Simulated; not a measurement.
# LiVS2: structure and electronic properties, part 3 of 4

Aim: for LiVS2, relax cell and atoms, compute bands, density of states and charges and compare with the cell as listed.

DFT PBE, scalar-relativistic, plane waves, PAW. The steps go on from the part before.

## (4) Electronic structure at the relaxed geometry

Contents of input.yaml:

```yaml
crystal:
  lattice:
    - [3.4786930029, 0.0, 0.0]
    - [-1.7393465015, 3.0126365125, 0.0]
    - [0.0, 0.0, 6.0479238417]
  atoms:
    - { symbol: Li, position: [0.0, 0.0, 0.5] }
    - { symbol: V, position: [0.0, 0.0, 0.0], spin: 1.84 }
    - { symbol: S, position: [0.3333333333, 0.6666666667, 0.229691091] }
    - { symbol: S, position: [0.6666666667, 0.3333333333, 0.770308909] }
basis:
  ecutwfc: 420
kpoints:
  mp_grid: { grid: [15, 15, 8] }
  band_path:
    path:
      - [[0.0, 0.0, 0.0], [0.5, 0.0, 0.0], [0.33333333, 0.33333333, 0.0], [0.0, 0.0, 0.0], [0.0, 0.0, 0.5], [0.5, 0.0, 0.5], [0.33333333, 0.33333333, 0.5], [0.0, 0.0, 0.5]]
      - [[0.5, 0.0, 0.5], [0.5, 0.0, 0.0]]
      - [[0.33333333, 0.33333333, 0.5], [0.33333333, 0.33333333, 0.0]]
    npoints: 14
hamiltonian:
  xc: pbe
scf:
  occupations: { method: gaussian, width: 0.1 }
  n_extra_bands: 10
output:
  forces: true
  stress: true
  eigenvalues: true
  populations: true
  dos: { projected: true, de: 0.02, nscf_kmesh: { grid: [23, 23, 12] } }
  bader: true
magnetization:
  spin_polarized: true
checkpoint:
  read: start.run
  write: ck
  compress: false
  write_wavefunctions: false
  write_every: 100000
```

Command:

```
$ dft run input.yaml --threads 1 --pin off --max-ram 2560MiB --backend cpu --events-out ev --progress --plain --runs-dir out
```

Log:

```text
Warning: checkpoint.read: spin seed differs: saved 77ae64bd52e6…, current cd5c54f689d6…; the loaded state replaces the seed-built initial guess (but the starting_ns of a DFT+U solve that opens without the state's occupation matrices), so the run may converge into the producing seed's basin, or, where the symmetry group that follows from this deck's starting moments and starting_ns does not hold the saved magnetisation, lose that magnetisation at its first build. Where atoms have moved since the state was saved, this difference can also decide whether moments are moved with them. A self-consistent run of this deck without the state starts from its starting moments and, under a DFT+U term, its starting_ns
Warning: RAYON_NUM_THREADS=1 ignored (pool sized by the plan → 1); use --threads N
scf.n_extra_bands = 10 over 14 filled bands (N_el = 28.0): the run solves 24 bands
Engine: dft, aarch64-unknown-linux-gnu
Pseudopotentials: kind: paw
Pseudopotential: Li, paw, valence charge 3, recommended cutoff 420 eV (normal), Li.paw
Pseudopotential: V, paw, valence charge 13, recommended cutoff 420 eV (normal), V.paw
Pseudopotential: S, paw, valence charge 6, recommended cutoff 420 eV (normal), S.paw
Functional definition: PBE
  parameter kappa = 0.804
  parameter beta = 0.06672455060314922
  exchange = pbe_x(kappa = kappa, mu = beta*pi^2/3)
  correlation = pbe_c(beta = beta)
Crystal: 4 atoms, lattice volume = 63.382 Å³
Basis set: ecut = 420 eV, 1275 PW (Γ), exchange–correlation on 48×48×90 points (8 copies of the dense FFT grid, shifted against one another)
Bands: 24, of which v1, the nominal top of the filled ones, is band 14 counted from 1 (13 counted from 0)
Symmetry: 12 space group operations
Space group: P-3m1 (ITA 164), of the structure as read, at distance tolerance 4.0e-5 Å
Magnetic group: BNS 164.85 (UNI 1315), of the structure as read, at distance tolerance 4.0e-5 Å
k-points: 192 of 1800
Non-local potential: Li, projectors of the file, l = 0: 3, l = 1: 2, l = 2: 1
Non-local potential: V, projectors of the file, l = 0: 3, l = 1: 2, l = 2: 3, l = 3: 1
Non-local potential: S, projectors of the file, l = 0: 2, l = 1: 2, l = 2: 2
PAW form: soft (Blöchl's): semilocal exchange-correlation on the pseudo side does not see the compensation charge
PAW one-centre angular grid: Li, 110 points (default); XC on 64 Gauss nodes
PAW one-centre angular grid: V, 590 points (default); XC on 64 Gauss nodes
PAW one-centre angular grid: S, 110 points (default); XC on 64 Gauss nodes
Initial density: read from a saved state, or passed on in memory by an earlier SCF of this step, an earlier step, the calling program or the single point that the run made first
Stability of the state it starts from, as read at its close in the collinear treatment: not read negative (Ritz values of 1 − χ₀K, real part plus size of imaginary part, from 0.82 to 1.0, by its mixing steps under the symmetry group of the SCF that read it); its run was given moments
Starting moments: Σ|m| = 1.84 μB on 1 of 4 sites; this step starts from the density that it was given
Initial wavefunctions: pseudopotential atomic-orbital guess
Functional: x = pbe(κ = 0.804, μ = 0.2195149727645171), c = pbe(β = 0.06672455060314922)
iter 1 solved again at ethr=1.53e-7 eV; its pass at ethr=3.10e-3 eV (dr2=4.27e-5 eV) is discarded
SCF iter   1: F=—  HF=-4925.634850 eV  |F-HF|=—  |Δ(HF+E_count)|=         —  Δρ=2.28e-7 (↑2.16e-7 ↓2.28e-7)  dr2=4.89e-11  dr2_m=4.06e-12  M=1.998 μB ∫|m|=2.155 μB  β_m=0.30  ethr=1.53e-7  ⟨swp⟩=3.0  Hψ=62353  notcnv=0
eigensolver tolerance schedule: the retry pair's looser diagonalisation over-reported the residual by 873636.64 of it (diagonalisation noise at an unbounded share of the residual, at the tolerance the schedule requests for it); recorded, not acted on — ethr = c·dr2/N_el stays at c = 1.0e-1
preconditioner: auto → Kerker (q_TF=auto, 2.381 Å⁻¹)  [metal: Δε(μ)=0.002 eV  Ē_g=10.408 eV  σ=0.100 eV  W_gap=0.01  n_scr=22 (ndim 8)  ℏωp=19.8 eV  f_vac=0.000  D(μ)=4.23/eV (n_scr^D=36)]
spin=Collinear: Kerker preconditioning applied to the charge; magnetization (m = ρ↑ − ρ↓) channel mixes plain (no charge-response kernel on spin).
SCF iter   2: F=-4925.634850 eV  HF=-4925.634850 eV  |F-HF|=0.00e0  |Δ(HF+E_count)|=   1.97e-8  Δρ=6.33e-8 (↑5.66e-8 ↓6.33e-8)  dr2=4.59e-12  dr2_m=1.65e-13  M=1.998 μB ∫|m|=2.155 μB  ethr=1.00e-12  ⟨swp⟩=5.9  Hψ=36165  notcnv=0
SCF 1 converged in 2 iterations: F = -4925.634850 eV  dr2 = 4.59e-12
NSCF: frozen V_eff on 129 k-points
NSCF: frozen V_eff on 612 k-points
SCF converged after 2 iterations
Magnetization: 1.9978 μB (14.9989 up, 13.0011 down)
Absolute magnetization: 2.1556 μB (∫|ρ↑−ρ↓|, with the PAW one-centre terms)
Spin contamination: 0.0307 ħ² per cell (⟨S²⟩ above its minimum at these occupations)
Per-site moments (μB) at R_I (Å): [(0.007605934677670273, 1.068236790579731), (1.6721537922154213, 1.0073379896420318), (-0.020528405233378195, 1.0073379896420318), (-0.020528405233378025, 1.0073379896420318)]
Free energy (F): -4925.634850 eV
Harris-Foulkes:  -4925.634850 eV  (|F-HF|=0.00e0)
Internal energy: -4925.613682 eV  (E = F + TS)
E sigma→0 (E₀):  -4925.624266 eV
Entropy (-TS):   -0.021168 eV (-5.292 meV/atom)
Fermi energy:    8.462745 eV
--- Per-component energies (eV) ---
  E_band       = -311.045087
  E_kinetic    = 572.318144
  E_local      = -1996.889531  (includes V_loc(G=0)·N_el)
  E_nonlocal   = -20.574689
  E_hartree    = 855.349247
  E_xc         = -336.218647
  E_vxc        = -355.145973  (∫ρ·V_xc dr)
  E_paw        = -2335.371392  (= ΣΔE_a)
  E_vpaw       = -221.451749  (= ΣTr[D̂ρ^β])
  E_aug_tail   = 0.000289  (compensation charges beyond the density's cutoff)
  E_ewald      = -1664.227101
  E_smearing   = -0.021168  (= −TS)
  E_closure    = 0.000000  (closes the sum)
  Σ components = -4925.634850   (vs F -4925.634850, Δ=0.00e0)
--- Forces (eV/Å), atoms counted from 1 ---
  atom   1  Li    -0.00000000    -0.00000000     0.00000000
  atom   2  V     -0.00000000     0.00000000    -0.00000000
  atom   3  S     -0.00000000     0.00000000    -0.00031885
  atom   4  S      0.00000000    -0.00000000     0.00031885
  max |Σ_I F_I| component: 4.63e-18 eV/Å
--- Stress (GPa, compression-positive) ---
        0.015829      -0.000000      -0.000000
       -0.000000       0.015829       0.000000
       -0.000000       0.000000      -0.004499
  P = ⅓ Tr σ = 0.0091 GPa (0.091 kbar)
--- Band table (eV; the first three rows and the last of 384) ---
  k-point 0 ↑: bands = ["-56.8739", "-37.6333", "-30.7615", "-30.6806", "-30.6806", "-5.8440", "-4.4565", "2.3535", "5.0020", "5.0020", "7.0228", "7.5381", "7.5381", "7.5589", "7.5589", "7.8337", "10.7119", "10.7119", "13.0010", "13.2780", "15.9802", "15.9802", "17.2510", "18.9362"]
  k-point 1 ↑: bands = ["-56.8739", "-37.6333", "-30.7615", "-30.6806", "-30.6806", "-5.8208", "-4.4987", "2.4657", "5.0046", "5.0046", "6.6931", "7.5275", "7.5275", "7.5571", "7.5571", "7.9965", "10.7332", "10.7332", "12.9857", "13.5387", "16.0151", "16.0151", "16.9231", "18.2864"]
  k-point 2 ↑: bands = ["-56.8739", "-37.6333", "-30.7615", "-30.6805", "-30.6805", "-5.7591", "-4.6054", "2.7738", "5.0108", "5.0108", "6.0676", "7.5089", "7.5089", "7.5459", "7.5459", "8.1869", "10.7856", "10.7856", "13.1269", "14.0101", "16.1181", "16.1181", "16.3778", "17.6056"]
  k-point 191 ↓: bands = ["-55.0551", "-37.6269", "-29.0587", "-28.8748", "-28.8748", "-4.0854", "-4.0854", "3.4809", "3.4809", "3.6198", "4.6663", "5.5455", "5.5455", "9.7256", "10.1657", "10.1657", "11.3125", "11.3125", "13.9864", "13.9864", "15.6577", "15.8924", "17.7416", "18.2790"]
--- Löwdin populations: 4 sites ---
  site symbol       q [e]    m [muB]
     0     Li      2.3608     0.0060
     1      V     12.2165     2.0488
     2      S      6.6080    -0.0503
     3      S      6.6080    -0.0503
  spilling = 0.007385 (of n_electrons = 28.000000)
--- Bader charges: 4 sites ---
  site symbol  charge [e]  shift [e]    m [muB]
     0     Li      0.8805     0.0006     0.0030
     1      V      1.4361     0.0018     1.8466
     2      S     -1.1583     0.0006     0.0741
     3      S     -1.1583     0.0006     0.0741
  estimated error of the sums over rays = 5.9e-4 e
```

It took 100 s on 1 thread of Arm Neoverse V2, shared host; peak memory 0.96 GiB.

start.run is the saved state of the run that this one goes on from.

Site by site:

```
atom  moment in the atom's sphere (μB)  Löwdin electrons  Bader charge (e)  Bader volume (Å³)
 Li1                              0.01              2.36             +0.88                3.6
  V2                              1.67             12.22             +1.44                9.9
  S3                             -0.02              6.61             -1.16               24.9
  S4                             -0.02              6.61             -1.16               24.9
```

The Löwdin counts miss 0.21 of the 28 electrons, which the atomic orbitals do not span, so they are no charges.

bands.tsv at the labelled points (eV, zero at the Fermi level; the bands nearest the Fermi level):

| point | band 13 up | band 13 dn | band 14 up | band 15 up | band 16 up | band 14 dn | band 15 dn | band 17 up |
| --- | --- | --- | --- | --- | --- | --- | --- | --- |
| Γ | -0.93 | -0.91 | -0.90 | -0.90 | -0.63 | 0.95 | 0.96 | 2.25 |
| M | -2.58 | -2.52 | -1.11 | -0.11 | 0.16 | 0.33 | 1.95 | 2.20 |
| K | -3.66 | -3.47 | -0.44 | 0.13 | 0.13 | 1.28 | 1.99 | 1.40 |
| Γ | -0.93 | -0.91 | -0.90 | -0.90 | -0.63 | 0.95 | 0.96 | 2.25 |
| A | -0.97 | -0.98 | -0.94 | -0.94 | -0.15 | 0.93 | 0.93 | 2.40 |
| L | -2.28 | -2.22 | -1.42 | -0.11 | 0.15 | 0.05 | 1.89 | 1.87 |
| H | -3.15 | -2.92 | -0.45 | -0.15 | -0.15 | 1.26 | 1.70 | 2.12 |
| A | -0.97 | -0.98 | -0.94 | -0.94 | -0.15 | 0.93 | 0.93 | 2.40 |
| L | -2.28 | -2.22 | -1.42 | -0.11 | 0.15 | 0.05 | 1.89 | 1.87 |
| M | -2.58 | -2.52 | -1.11 | -0.11 | 0.16 | 0.33 | 1.95 | 2.20 |
| H | -3.15 | -2.92 | -0.45 | -0.15 | -0.15 | 1.26 | 1.70 | 2.12 |
| K | -3.66 | -3.47 | -0.44 | 0.13 | 0.13 | 1.28 | 1.99 | 1.40 |

States per cell in windows of 1 eV, from dos.tsv and pdos.tsv (zero at the Fermi level):

| from | to | total | V 3d | S 3p |
| --- | --- | --- | --- | --- |
| -6 | -5 | 2.06 | 0.22 | 1.59 |
| -5 | -4 | 2.44 | 0.33 | 1.90 |
| -4 | -3 | 4.03 | 0.95 | 2.93 |
| -3 | -2 | 2.67 | 0.37 | 2.19 |
| -2 | -1 | 0.91 | 0.26 | 0.63 |
| -1 | 0 | 1.84 | 1.47 | 0.31 |
| 0 | 1 | 1.75 | 1.45 | 0.21 |
| 1 | 2 | 3.03 | 2.31 | 0.48 |
| 2 | 3 | 2.76 | 1.83 | 0.66 |
| 3 | 4 | 0.43 | 0.28 | 0.09 |
| 4 | 5 | 0.51 | 0.01 | 0.02 |
| 5 | 6 | 2.05 | 0.06 | 0.11 |

A further 14 or so states lie below the table's range.

## (5) A run with other settings

Contents of input.yaml:

```yaml
crystal:
  lattice:
    - [3.4786930029, 0.0, 0.0]
    - [-1.7393465015, 3.0126365125, 0.0]
    - [0.0, 0.0, 6.0479238417]
  atoms:
    - { symbol: Li, position: [0.0, 0.0, 0.5] }
    - { symbol: V, position: [0.0, 0.0, 0.0], spin: 1.84 }
    - { symbol: S, position: [0.3333333333, 0.6666666667, 0.229691091] }
    - { symbol: S, position: [0.6666666667, 0.3333333333, 0.770308909] }
basis:
  ecutwfc: 420
kpoints:
  mp_grid: { grid: [15, 15, 8] }
hamiltonian:
  xc: pbe
scf:
  max_iter: 50
output:
  forces: true
  eigenvalues: true
  stress: true
magnetization:
  spin_polarized: true
```

Command:

```
$ dft run input.yaml --threads 1 --pin off --max-ram 2560MiB --backend cpu --events-out ev --progress --plain --runs-dir out
```

Log:

```text
Error: YAML parse error: `scf.occupations.method` is required: fixed only where the cell keeps a band gap throughout the run, explicit beside scf.occupations.values (under evaluate: without them), else a smearing such as fermi_dirac (scf.occupations.width is optional; its entry in the input reference gives the default)
```

Wall time 0.01 s (1 thread of Arm Neoverse V2, shared host); peak memory 0.06 GiB.

## (6) Why it ended so

Nothing was computed: the input was turned down at the start. Its message: «`scf.occupations.method` is required: fixed only where the cell keeps a band gap throughout the run, explicit beside scf.occupations.values (under evaluate: without them) ...»

The suspect setting: scf.occupations.method is missing; scf.occupations.width is missing. A required setting is missing, and the program won't guess it.

The cure: set scf.occupations.method to gaussian and scf.occupations.width to 0.1.

## (7) The cell as listed, for comparison

Contents of input.yaml:

```yaml
crystal:
  lattice:
    - [3.3803018739, 0.0, 0.0]
    - [-1.690150937, 2.9274272953, 0.0]
    - [0.0, 0.0, 6.1381]
  atoms:
    - { symbol: Li, position: [0.0, 0.0, 0.5] }
    - { symbol: V, position: [0.0, 0.0, 0.0], spin: 1.84 }
    - { symbol: S, position: [0.3333333333, 0.6666666667, 0.235] }
    - { symbol: S, position: [0.6666666667, 0.3333333333, 0.765] }
basis:
  ecutwfc: 420
kpoints:
  mp_grid: { grid: [15, 15, 8] }
hamiltonian:
  xc: pbe
scf:
  occupations: { method: gaussian, width: 0.1 }
output:
  forces: true
  stress: true
  eigenvalues: true
  populations: true
magnetization:
  spin_polarized: true
```

Command:

```
$ dft run input.yaml --threads 1 --pin off --max-ram 2560MiB --backend cpu --events-out ev --progress --plain --runs-dir out
```

Log, shortened:

```text
Warning: RAYON_NUM_THREADS=1 ignored (pool sized by the plan → 1); use --threads N
[...]
[... 5 set-up lines as earlier in the session ...]
[...]
Crystal: 4 atoms, lattice volume = 60.740 Å³
[...]
--- Band table (eV; the first three rows and the last of 384) ---
  k-point 0 ↑: bands = ["-56.3027", "-37.0157", "-30.1629", "-30.1145", "-30.1145", "-5.5002", "-4.1931", "2.6181", "5.7211", "5.7211", "7.2756", "8.1422", "8.1422", "8.2343", "8.3094", "8.3094", "11.2720", "11.2720", "13.9678"]
[...]
--- Löwdin populations: 4 sites ---
  site symbol       q [e]    m [muB]
     0     Li      2.3604     0.0070
     1      V     12.2501     1.8074
     2      S      6.5849    -0.0217
     3      S      6.5849    -0.0217
  spilling = 0.007847 (of n_electrons = 28.000000)
```

It took 33 s on 1 thread of Arm Neoverse V2, shared host; peak memory 0.59 GiB.

Per atom:

```
atom  moment in the atom's sphere (μB)  Löwdin electrons
 Li1                              0.01              2.36
  V2                              1.48             12.25
  S3                              0.00              6.58
  S4                              0.00              6.58
```

The Löwdin counts miss 0.22 of the 28 electrons, which the atomic orbitals do not span, so they are no charges.

[end of part 3 of 4]
